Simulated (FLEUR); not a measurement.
# MoP (P-6m2) in FLEUR: notebook

One crystal, MoP, is run at these levels: LDA; tasks: band structure, equation of state.

Everything below comes from runs of FLEUR MaX-R8.1 (later development tree). Logs are shortened: lines on timing, memory, paths and dates and some standing lists are left out, and cuts for length are marked.

### Step 1. Starting point

It takes space group P-6m2 (No. 187, hexagonal). The conventional cell has a = 3.223 Å, b = 3.223 Å, c = 3.191 Å, α = 90.00°, β = 90.00°, γ = 120.00°. Mo (site symmetry -6m2) is surrounded by 6 P at 2.45 Å. P (site symmetry -6m2) has 6 Mo at 2.45 Å as nearest neighbours.

### Step 2. Band structure, LDA

Input file inp.xml:

```xml
<?xml version="1.0" encoding="UTF-8" standalone="no"?>
<fleurInput fleurInputVersion="0.39">
   <comment>
      MoP                                                                                                 
   </comment>
   <calculationSetup>
      <cutoffs Kmax="5.33" Gmax="16.5" GmaxXC="16.5" numbands="0"/>
      <scfLoop itmax="60" minDistance="0.00001" maxIterBroyd="15" imix="Anderson" alpha="0.05" precondParam="0.0" spinf="2.0" sdNocoIR="T"/>
      <coreElectrons ctail="T" frcor="F" kcrel="0" coretail_lmax="0"/>
      <xcFunctional name="vwn" relativisticCorrections="F"/>
      <magnetism jspins="1"/>
      <soc l_soc="F" theta="0.0" phi="0.0" spav="F"/>
      <expertModes spex="0" secvar="F"/>
      <geometryOptimization l_f="F" forcealpha="1.0" forcemix="BFGS" epsdisp="0.00001" epsforce="0.00001"/>
      <ldaU l_linMix="F" mixParam="0.05" spinf="1.0"/>
   </calculationSetup>
   <cell>
      <bzIntegration valenceElectrons="25.0" mode="hist" fermiSmearingEnergy="0.00183747">
         <kPointListSelection listName="default-1"/>
         <!-- k-points included here -->
         <xi:include xmlns:xi="http://www.w3.org/2001/XInclude" href="kpts.xml"> </xi:include>
      </bzIntegration>
      <!-- symmetry operations included here -->
      <xi:include xmlns:xi="http://www.w3.org/2001/XInclude" href="sym.xml"> </xi:include>
      <bulkLattice scale="1.0">
         <bravaisMatrix>
[... 32 lines left out ...]
         </electronConfig>
         <energyParameters s="3" p="3" d="3" f="4"/>
         <lo type="SCLO" l="1" n="2" eDeriv="0"/>
         <lo type="SCLO" l="0" n="3" eDeriv="2"/>
         <lo type="SCLO" l="2" n="3" eDeriv="2"/>
         <lo type="SCLO" l="3" n="4" eDeriv="2"/>
      </species>
   </atomSpecies>
   <atomGroups>
      <atomGroup species="Molybdenum (Mo)">
         <relPos label="                   1">.0000000000 .0000000000 .0000000000</relPos>
         <force calculate="T" relaxXYZ="TTT"/>
      </atomGroup>
      <atomGroup species="Phosphorous (P)">
         <relPos label="                   2">1.000/3.000 -1.000/3.000 1.000/2.000</relPos>
         <force calculate="T" relaxXYZ="TTT"/>
      </atomGroup>
   </atomGroups>
   <output dos="F" band="F" slice="F">
      <checks vchk="F" cdinf="F"/>
      <bandDOS minEnergy="-.5*Htr" maxEnergy="0.5*Htr" sigma="0.015" storeEVData="T"/>
      <vacuumDOS vacdos="F" integ="F" star="F" nstars="0" locx1="0.0" locy1="0.0" locx2="0.0" locy2="0.0" nstm="0" tworkf="0.0"/>
      <unfoldingBand unfoldBand="F" supercellX="1" supercellY="1" supercellZ="1"/>
      <plotting iplot="0" polar="F">
         <plot TwoD="T" vec1="  1.0  0.0  0.0" vec2="  0.0  1.0  0.0" vec3="  0.0  0.0  1.0" zero="  0.0  0.0  0.0" file="plot"/>
      </plotting>
      <chargeDensitySlicing numkpt="0" minEigenval="0.0" maxEigenval="0.0" nnne="0" pallst="F"/>
      <specialOutput eonly="F"/>
      <moessbauerParams electricFieldGradient="T" isomerShift="T" coreHyperfine="T" valenceHyperfine="T"/>
      <magneticCircularDichroism mcd="F" energyLo="-10.0" energyUp="0.0"/>
   </output>
  <!-- We include the file relax.xml here to enable relaxations (see documentation) -->
  <xi:include xmlns:xi="http://www.w3.org/2001/XInclude" href="relax.xml"> <xi:fallback/> </xi:include>
</fleurInput>
```

Input file crystal.txt:

```
MoP
&input cartesian=F /
3.2230000000  0.0000000000  0.0000000000
-1.6115000000  2.7911998764  0.0000000000
0.0000000000  0.0000000000  3.1910000000
1.8897261246
1.0 1.0 1.0

2
42 0.0000000000  0.0000000000  0.0000000000
15 0.3333333333  0.6666666667  0.5000000000

&kpt div1=10 div2=10 div3=8 gamma=T /
```

Input file inp.xml (bands):

```
<?xml version="1.0" encoding="UTF-8" standalone="no"?>
<fleurInput fleurInputVersion="0.39">
   <comment>
      MoP                                                                                                 
   </comment>
   <calculationSetup>
      <cutoffs Kmax="5.33" Gmax="16.5" GmaxXC="16.5" numbands="0"/>
      <scfLoop itmax="60" minDistance="0.00001" maxIterBroyd="15" imix="Anderson" alpha="0.05" precondParam="0.0" spinf="2.0" sdNocoIR="T"/>
      <coreElectrons ctail="T" frcor="F" kcrel="0" coretail_lmax="0"/>
      <xcFunctional name="vwn" relativisticCorrections="F"/>
      <magnetism jspins="1"/>
      <soc l_soc="F" theta="0.0" phi="0.0" spav="F"/>
      <expertModes spex="0" secvar="F"/>
      <geometryOptimization l_f="F" forcealpha="1.0" forcemix="BFGS" epsdisp="0.00001" epsforce="0.00001"/>
      <ldaU l_linMix="F" mixParam="0.05" spinf="1.0"/>
   </calculationSetup>
   <cell>
      <bzIntegration valenceElectrons="25.0" mode="hist" fermiSmearingEnergy="0.00183747">
         <kPointListSelection listName="path-1"/>
         <!-- k-points included here -->
         <xi:include xmlns:xi="http://www.w3.org/2001/XInclude" href="kpts.xml"> </xi:include>
      </bzIntegration>
      <!-- symmetry operations included here -->
      <xi:include xmlns:xi="http://www.w3.org/2001/XInclude" href="sym.xml"> </xi:include>
      <bulkLattice scale="1.0">
         <bravaisMatrix>
            <row-1>    6.0905872995857990     0.0000000000000000     0.0000000000000000</row-1>
[... 31 lines left out ...]
         </electronConfig>
         <energyParameters s="3" p="3" d="3" f="4"/>
         <lo type="SCLO" l="1" n="2" eDeriv="0"/>
         <lo type="SCLO" l="0" n="3" eDeriv="2"/>
         <lo type="SCLO" l="2" n="3" eDeriv="2"/>
         <lo type="SCLO" l="3" n="4" eDeriv="2"/>
      </species>
   </atomSpecies>
   <atomGroups>
      <atomGroup species="Molybdenum (Mo)">
         <relPos label="                   1">.0000000000 .0000000000 .0000000000</relPos>
         <force calculate="T" relaxXYZ="TTT"/>
      </atomGroup>
      <atomGroup species="Phosphorous (P)">
         <relPos label="                   2">1.000/3.000 -1.000/3.000 1.000/2.000</relPos>
         <force calculate="T" relaxXYZ="TTT"/>
      </atomGroup>
   </atomGroups>
   <output dos="F" band="T" slice="F">
      <checks vchk="F" cdinf="F"/>
      <bandDOS minEnergy="-.5*Htr" maxEnergy="0.5*Htr" sigma="0.015" storeEVData="T"/>
      <vacuumDOS vacdos="F" integ="F" star="F" nstars="0" locx1="0.0" locy1="0.0" locx2="0.0" locy2="0.0" nstm="0" tworkf="0.0"/>
      <unfoldingBand unfoldBand="F" supercellX="1" supercellY="1" supercellZ="1"/>
      <plotting iplot="0" polar="F">
         <plot TwoD="T" vec1="  1.0  0.0  0.0" vec2="  0.0  1.0  0.0" vec3="  0.0  0.0  1.0" zero="  0.0  0.0  0.0" file="plot"/>
      </plotting>
      <chargeDensitySlicing numkpt="0" minEigenval="0.0" maxEigenval="0.0" nnne="0" pallst="F"/>
      <specialOutput eonly="F"/>
      <moessbauerParams electricFieldGradient="T" isomerShift="T" coreHyperfine="T" valenceHyperfine="T"/>
      <magneticCircularDichroism mcd="F" energyLo="-10.0" energyUp="0.0"/>
   </output>
  <!-- We include the file relax.xml here to enable relaxations (see documentation) -->
  <xi:include xmlns:xi="http://www.w3.org/2001/XInclude" href="relax.xml"> <xi:fallback/> </xi:include>
</fleurInput>
```

Potentials or basis: all-electron, FLAPW.

Command:

```bash
> inpgen -f crystal.txt -profile fastHighL
> # inp.xml edited to the form shown
> fleur_MPI
> fleur_MPI   # second run, on inp.xml (bands)
```

The log of the run:

```text
Welcome to FLEUR        (www.flapw.de)
      MaX-Release 8.1          (www.max-centre.eu)

 ========== k-point set info ==========
 Selected k-point list: default-1
 k-point list type: mesh
 10 x 10 x 8
 Number of k points: 70

 ------------Calculation Setup---------------------------
 Number of MPI-tasks      :            1
 Number of PE/node        :            1
 Number of OMP-threads    :            1
 Most efficient MPI parallelization for:
           1           2           5           7          10          14          35          70
 Additional eigenvalue parallelization possible
 Number of basis functions:          585
 Approximate size of matrices (H+S) per k-point:         0.010 GB
 --------------------------------------------------------
 Iteration:     1   Distance:      15.96384206 me/bohr^3
 Iteration:     2   Distance:      13.67644971 me/bohr^3
 Iteration:     3   Distance:       5.91852587 me/bohr^3
 Iteration:     4   Distance:       6.13749368 me/bohr^3
 Iteration:     5   Distance:       1.50421936 me/bohr^3
 Iteration:     6   Distance:       0.94805344 me/bohr^3
 Iteration:     7   Distance:       0.14722358 me/bohr^3
 Iteration:     8   Distance:       0.03035873 me/bohr^3
 Iteration:     9   Distance:       0.03032643 me/bohr^3
 Iteration:    10   Distance:       0.00458033 me/bohr^3
 Iteration:    11   Distance:       0.00206373 me/bohr^3
 Iteration:    12   Distance:       0.00092224 me/bohr^3
 Iteration:    13   Distance:       0.00005554 me/bohr^3
 Iteration:    14   Distance:       0.00004650 me/bohr^3
 Iteration:    15   Distance:       0.00000951 me/bohr^3

 ********************************************************************
 Run finished successfully
 Stop message:
   all done
 ********************************************************************
```

output (bands):

```text
Welcome to FLEUR        (www.flapw.de)
      MaX-Release 8.1          (www.max-centre.eu)

 ========== k-point set info ==========
 Selected k-point list: path-1
 k-point list type: path
 Number of k points: 60

 ------------Calculation Setup---------------------------
 Number of MPI-tasks      :            1
 Number of PE/node        :            1
 Number of OMP-threads    :            1
 Most efficient MPI parallelization for:
           1           2           3           4           5           6          10          12          15          20          30          60
 Additional eigenvalue parallelization possible
 Number of basis functions:          585
 Approximate size of matrices (H+S) per k-point:         0.010 GB
 --------------------------------------------------------
 Fermi energy correction for metals:
 Fermi energy in bands.* files may not be consistent with last density.
 Please correct it manually (e.g. in band.gnu file).

 Note: Band structure data (together with different weights) is also stored in the banddos.hdf file.
       A convenient way of extracting and plotting the data from that file is by making use of the

 ********************************************************************
 Run finished successfully
 Stop message:
   Charge density postprocessing done.
 ********************************************************************
```

out.xml (last iteration):

```text
<iteration numberForCurrentRun="   15" overallNumber="   15">
         <energyParameters units="Htr">
            <atomicEP atomType="1" spin="1" branch="5s" branchLowest="-1.66" branchHighest="2.43" value="0.3322495716"/>
            <atomicEP atomType="1" spin="1" branch="5p" branchLowest="-0.67" branchHighest="3.11" value="0.4479987557"/>
            <atomicEP atomType="1" spin="1" branch="4d" branchLowest="-7.46" branchHighest="0.87" value="0.4511719132"/>
            <atomicEP atomType="1" spin="1" branch="4f" branchLowest="-9.99" branchHighest="2.45" value="0.7158732040"/>
            <loAtomicEP atomType="1" spin="1" branch="4s" branchLowest="-16.80" branchHighest="-1.66" value="-1.6987643767"/>
            <loAtomicEP atomType="1" spin="1" branch="4p" branchLowest="-13.25" branchHighest="-0.67" value="-0.7531322924"/>
            <loAtomicEP atomType="1" spin="1" branch="4p" branchLowest="-13.25" branchHighest="-0.67" value="-0.7531322924"/>
            <loAtomicEP atomType="1" spin="1" branch="4d" branchLowest="-7.46" branchHighest="0.87" value="0.4496646365"/>
            <loAtomicEP atomType="1" spin="1" branch="4f" branchLowest="-9.99" branchHighest="2.45" value="0.7158753000"/>
            <atomicEP atomType="2" spin="1" branch="3s" branchLowest="-5.62" branchHighest="1.74" value="-0.0191475764"/>
            <atomicEP atomType="2" spin="1" branch="3p" branchLowest="-3.83" branchHighest="2.27" value="0.1779267411"/>
            <atomicEP atomType="2" spin="1" branch="3d" branchLowest="-9.99" branchHighest="2.64" value="0.3743986408"/>
            <atomicEP atomType="2" spin="1" branch="4f" branchLowest="-9.99" branchHighest="5.62" value="0.5395468014"/>
            <loAtomicEP atomType="2" spin="1" branch="2p" branchLowest="-9.99" branchHighest="-3.83" value="-3.8387512311"/>
            <loAtomicEP atomType="2" spin="1" branch="3s" branchLowest="-5.62" branchHighest="1.74" value="-0.0191475764"/>
            <loAtomicEP atomType="2" spin="1" branch="3d" branchLowest="-9.99" branchHighest="2.64" value="0.3743984431"/>
            <loAtomicEP atomType="2" spin="1" branch="4f" branchLowest="-9.99" branchHighest="5.62" value="0.5395488540"/>
         </energyParameters>
         <eigenvalues>
            <eigenvaluesAt spin="1" ikpt="1" k_x="0.00000000" k_y="0.00000000" k_z="0.00000000">
                      -3.8387554354       -3.8387554354       -3.8383260965       -1.7000585501       -0.7522335947
                      -0.7440378509       -0.7440378509        0.0332257725        0.3888937001        0.4221854334
                       0.4221854334        0.5178723365        0.5535539101        0.5535539101        0.6946208171
                       0.6946208171        0.7458781817        0.8718062475        0.8721950884        0.8721950884
            </eigenvaluesAt>
            <eigenvaluesAt spin="1" ikpt="2" k_x="0.00000000" k_y="0.00000000" k_z="0.12500000">
                      -3.8387553430       -3.8387553430       -3.8383266031       -1.6999468387       -0.7538724589
                      -0.7438972573       -0.7438972573        0.0425032425        0.3771395547        0.4264672706
                       0.4264672706        0.5149619727        0.5324084352        0.5324084352        0.7086433470
                       0.7086433470        0.7537761143        0.8665001704        0.8665001704        0.9061838935
            </eigenvaluesAt>
            <eigenvaluesAt spin="1" ikpt="3" k_x="0.00000000" k_y="0.00000000" k_z="0.25000000">
                      -3.8387549617       -3.8387549617       -3.8383268344       -1.6996767416       -0.7577771901
                      -0.7435572721       -0.7435572721        0.0682210199        0.3364399847        0.4371138071
[... 35 lines left out ...]
         </coreStates>
         <allElectronCharges>
            <spinDependentCharge spin="1" total="57.0000000" interstitial="4.3774694" mtSpheres="52.6225306"/>
            <totalCharge value="56.9999999956"/>
         </allElectronCharges>
         <moessbauerParams unitsHFF="kG" unitsIS="e/bohr^3" unitsEFG="Htr/bohr^2">
            <coreIsomerShift atomType="1" isTotal="91298.76274">
               <shell n="1" l="0" isomerShift="80678.12217"/>
               <shell n="2" l="0" isomerShift="8867.34839"/>
               <shell n="2" l="1" isomerShift="143.84265"/>
               <shell n="3" l="0" isomerShift="1582.34748"/>
               <shell n="3" l="1" isomerShift="27.10203"/>
               <shell n="3" l="2" isomerShift="0.00000"/>
            </coreIsomerShift>
            <coreIsomerShift atomType="2" isTotal="2355.75993">
               <shell n="1" l="0" isomerShift="2194.11019"/>
               <shell n="2" l="0" isomerShift="161.64973"/>
            </coreIsomerShift>
            <isomerShift atomType="1" nucleusRadius="0.0001081" averageDensity="91582.86963"/>
            <isomerShift atomType="2" nucleusRadius="0.0000742" averageDensity="2368.31158"/>
            <electricFieldGradient atomType="1" VXX="0.00677" VYY="0.00677" VZZ="-0.01354" asymParam="0.00000">
            </electricFieldGradient>
            <electricFieldGradient atomType="2" VXX="0.04151" VYY="0.04151" VZZ="-0.08301" asymParam="0.00000">
            </electricFieldGradient>
         </moessbauerParams>
         <totalEnergy                                    value="    -4386.5247618923" units="Htr">
            <sumOfEigenvalues                            value="    -2581.8326747544">
               <coreElectrons value="-2554.8106053449"/>
               <valenceElectrons value="-27.0220694095"/>
            </sumOfEigenvalues>
            <densityCoulombPotentialIntegral value="-6928.8500720418"/>
            <densityEffectivePotentialIntegral value="-7116.8629229736"/>
            <chargeDenXCDenIntegral value="-141.9116431245"/>
            <FockExchangeEnergyValence value="0.0000000000"/>
            <FockExchangeEnergyCore value="0.0000000000"/>
            <atomTypeDependentContributions atomType="1">
               <electronNucleiInteractionDifferentMTs value="4878.6097762156"/>
               <MadelungTerm value="-24.1063552743"/>
            </atomTypeDependentContributions>
            <atomTypeDependentContributions atomType="2">
               <electronNucleiInteractionDifferentMTs value="399.9062022808"/>
               <MadelungTerm value="-12.5959971953"/>
            </atomTypeDependentContributions>
            <tkbTimesEntropy value="0.0001529095"/>
            <freeEnergy value="-4386.5249148017"/>
            <extrapolationTo0K value="-4386.5248383470"/>
         </totalEnergy>
         <densityConvergence units="me/bohr^3">
            <chargeDensity spin="1" distance="0.0000095127"/>
         </densityConvergence>
      </iteration>
```

Run time: 3.5 min. Hardware: 1 thread of Arm Neoverse V1, shared host; peak memory 0.08 GiB.

What came out:

| Property | Result |
| --- | --- |
| Free energy | -119363.4237 eV |
| Band gap along the path | none (metal or under the smearing width) |
| Valence electrons inside the program's atomic spheres | Mo 12.26; P 8.37 (radii Mo 2.45, P 1.84 bohr) |

Levels at the corners of the path, in eV from the Fermi level:
| point | band 8 | band 9 | band 10 | band 11 | band 12 | band 13 | band 14 | band 15 | band 16 | band 17 |
| --- | --- | --- | --- | --- | --- | --- | --- | --- | --- | --- |
| Γ | -13.87 | -4.19 | -3.28 | -3.28 | -0.68 | 0.29 | 0.29 | 4.13 | 4.13 | 5.53 |
| M | -11.23 | -7.21 | -3.91 | -3.73 | -1.24 | -0.41 | 1.73 | 2.35 | 4.65 | 6.12 |
| K | -10.79 | -6.54 | -5.20 | -3.73 | -1.50 | -0.06 | 0.66 | 0.81 | 6.83 | 8.83 |
| Γ | -13.87 | -4.19 | -3.28 | -3.28 | -0.68 | 0.29 | 0.29 | 4.13 | 4.13 | 5.53 |
| A | -11.41 | -7.81 | -2.70 | -2.70 | -1.67 | -1.67 | 1.31 | 2.95 | 2.95 | 7.88 |
| L | -11.04 | -6.10 | -5.24 | -4.40 | -1.02 | 1.45 | 1.82 | 3.56 | 5.03 | 6.23 |
| H | -10.77 | -6.85 | -5.65 | -3.19 | -1.30 | 1.52 | 3.30 | 4.22 | 4.23 | 5.01 |
| A | -11.41 | -7.81 | -2.70 | -2.70 | -1.67 | -1.67 | 1.31 | 2.95 | 2.95 | 7.88 |
| L | -11.04 | -6.10 | -5.24 | -4.40 | -1.02 | 1.45 | 1.82 | 3.56 | 5.03 | 6.23 |
| M | -11.23 | -7.21 | -3.91 | -3.73 | -1.24 | -0.41 | 1.73 | 2.35 | 4.65 | 6.12 |
| K | -10.79 | -6.54 | -5.20 | -3.73 | -1.50 | -0.06 | 0.66 | 0.81 | 6.83 | 8.83 |
| H | -10.77 | -6.85 | -5.65 | -3.19 | -1.30 | 1.52 | 3.30 | 4.22 | 4.23 | 5.01 |

Core levels (eV from the Fermi level):
```
atom                                                                                                                             levels
1 Mo  1s1/2 -19782.3, 2s1/2 -2791.4, 2p1/2 -2569.5, 2p3/2 -2463.1, 3s1/2 -471.9, 3p1/2 -387.4, 3p3/2 -369.8, 3d3/2 -219.9, 3d5/2 -216.6
 2 P                                                                                                        1s1/2 -2070.6, 2s1/2 -167.9
```

(Part 1 of 2 ends here.)
